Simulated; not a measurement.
Crystal: TaSb2.

```
CELL_PARAMETERS angstrom
5.13767 -1.84888 0.00000
5.13767 1.84888 0.00000
-4.24569 0.00000 7.19933
ATOMIC_POSITIONS crystal
Ta 0.15114 0.15114 0.18899
Ta 0.84886 0.84886 0.81101
Sb 0.59538 0.59538 0.88969
Sb 0.40462 0.40462 0.11031
Sb 0.85172 0.85172 0.46470
Sb 0.14828 0.14828 0.53530
```

The cell is a database's computed one.

* Program: an electronic-structure code
* Task: relaxation of cell and atoms
* Functional: LDA
* Potentials or basis: built-in PAW
* Cutoff: 420 eV (not typed: the program's choice for these potentials)
* k mesh: 8 × 8 × 4
* Occupations: fermi-dirac, width 0.05 eV
* Spin: no spin polarisation

At the start: volume 22.80 Å³/atom.

Question: Where does the relaxation end?

Answer: It ends after 6 steps and the volume is 21.67 Å³/atom (-4.9 %); space group C2/m (No. 12, to 0.05 Å).

The path:
```tsv
step	energy change (eV)	largest force (eV/Å)	volume (Å³)
1	0.0000	0.1675	136.77
2	-0.1190	0.0383	130.83
3	-0.1203	0.0500	130.06
4	-0.1215	0.0057	130.01
5	-0.1215	0.0029	130.04
6	-0.1195	0.0028	130.04
```

Final structure:
```xyz
6
Lattice="5.0761 -1.8063 0.0106 5.0761 1.8063 0.0106 -4.1800 0.0000 7.0824" Properties=species:S:1:pos:R:3 pbc="T T T"
Ta    0.7422    0.0000    1.3363
Ta    5.2300    0.0000    5.7673
Sb    2.3334    0.0000    6.2911
Sb    3.6388    0.0000    0.8125
Sb    6.7043    0.0000    3.3121
Sb   -0.7321    0.0000    3.7915
```

Caveat: the plane-wave basis is chosen anew once the cell has moved, so the energies of steps on either side of that aren't comparable; the PAW data sets come from PBE, with cores solved anew for the run's functional, which leaves a small shift of forces and pressure.

Cost: a run of the LDA cell relaxation behind this (6 atoms in its input) took 4.3 min of wall time on one thread of Intel Xeon at 2.3 GHz, with a peak memory of 0.73 GiB. Command: `dft run input.yaml --threads 1 --pin off --max-ram 3584MiB --backend cpu --events-out ev --progress --plain --runs-dir out`. The host was shared, so the time is rough. The program was a development build.
